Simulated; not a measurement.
How far is PAW off for CsBr?

```
CELL_PARAMETERS angstrom
0.00000 3.66104 3.66104
3.66104 0.00000 3.66104
3.66104 3.66104 0.00000
ATOMIC_POSITIONS crystal
Cs 0.00000 0.00000 0.00000
Br 0.50000 0.50000 0.50000
```

Atom numbers follow the list: Cs1, Br2.

The cell is the one relaxed in the Materials Project (mp-571222), not relaxed further here; entries there can be hypothetical.

No spin–orbit coupling, which matters for the heavy atoms here.

Methods: DFT, PBEsol, PAW with the program's default frozen-core files, scalar-relativistic; DFT, PBEsol, all-electron PAW with datasets made for the crystal, scalar-relativistic; DFT, PBEsol, all-electron LAPW, scalar-relativistic.

For PAW: a Γ-centred 6×6×6 k mesh, Fermi–Dirac smearing of 0.02 eV, cutoff 420 eV, no spin polarisation; the PAW files were made with PBE, and the program remakes their frozen cores for this functional. The crystal-made all-electron datasets (AE datasets) take a cutoff of 180 eV at this cell. LAPW targets a basis error of 0.5 meV/atom. The runs share mesh, smearing and spin set-up. Plane-wave (PAW) pressures include the program's estimate of the Pulay term.

Stress and pressure are positive in compression.

Levels count from the top of the valence band.

```tsv
quantity	PAW	AE datasets	LAPW
pressure (GPa)	-0.57	-0.57	-0.57
band gap (eV)	4.216	4.216	4.216
highest filled level at L (eV)	-0.344	-0.344	-0.344
lowest empty level at L (eV)	6.648	6.648	6.647
highest filled level at K (eV)	-0.116	-0.116	-0.116
lowest empty level at K (eV)	5.686	5.687	5.687
highest filled level at X (eV)	-0.029	-0.029	-0.029
lowest empty level at X (eV)	5.024	5.025	5.025
```

Timing: 3 timed runs behind this (inputs of 2 atoms) took 6.9 to 10 s of wall time each, on one thread (processor not recorded). The program was a development build.
